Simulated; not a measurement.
## Gradients in Sr3MgPtO6 at several cell volumes

Reference cell: a measured structure from the Crystallography Open Database (COD), ions relaxed with PBE at fixed cell.

Space group R-3c:H (No. 167); a = 9.6432, c = 11.1112 Å, γ = 120.00°.

| site | Wyckoff | site symmetry | x | y | z |
| --- | --- | --- | --- | --- | --- |
| Sr | 18e | .2 | 0.0323 | 0.3333 | 0.5833 |
| Mg | 6a | 32 | 0.0000 | 0.0000 | 0.2500 |
| Pt | 6b | -3. | 0.0000 | 0.0000 | 0.0000 |
| O | 36f | 1 | 0.8405 | 0.3553 | 0.4493 |

One atom of each set is listed; the run and its k-mesh use a cell of 22 atoms with edges of 6.69, 6.69, 6.69 Å.

Method: Kohn–Sham DFT, PBE, plane waves and PAW, scalar-relativistic, 420 eV cutoff, Γ-centred 3×3×3 k-points, Fermi–Dirac smearing 0.02 eV.

The cell is scaled uniformly, and the ions relax again at each size.

(1) How do the gradients (10²¹ V/m²) respond?

Spin–orbit coupling is left out, which by the program's warning shifts gradients at and beside heavy atoms such as Pt by some per cent, and by up to a factor of two.

## Answers

(1) 

```tsv
V/V₀	Sr V_zz (η)	Mg V_zz (η)	Pt V_zz (η)	O V_zz (η)
0.95	3.88 (0.10)	-1.14 (0.00)	0.86 (0.00)	11.22 (0.13)
0.98	3.78 (0.18)	-1.17 (0.00)	1.39 (0.00)	11.15 (0.13)
1.00	3.71 (0.25)	-1.18 (0.00)	1.69 (0.00)	11.11 (0.14)
1.03	3.61 (0.30)	-1.21 (0.00)	2.18 (0.00)	11.04 (0.14)
1.04	3.60 (0.31)	-1.22 (0.00)	2.34 (0.00)	11.05 (0.14)
```

Logarithmic slopes d ln|V_zz|/d ln V over the series, for the sites that change steadily: Sr -0.8, Mg 0.8, Pt 10.8. Point charges on a uniformly scaled lattice would give −1; atoms that shift within the cell as it changes, and charge that moves in the bonds, make the difference.

Time and hardware: 5 timed runs behind this (inputs of 22 atoms) needed 45 to 51 s of wall time each (median 46 s), on one thread of Arm Neoverse V1. Launch command: `dft run input.yaml --threads 1 --pin off --max-ram 3072MiB --backend cpu --events-out ev --progress --plain --runs-dir out`. The hosts were shared with other jobs. The program was a development build.
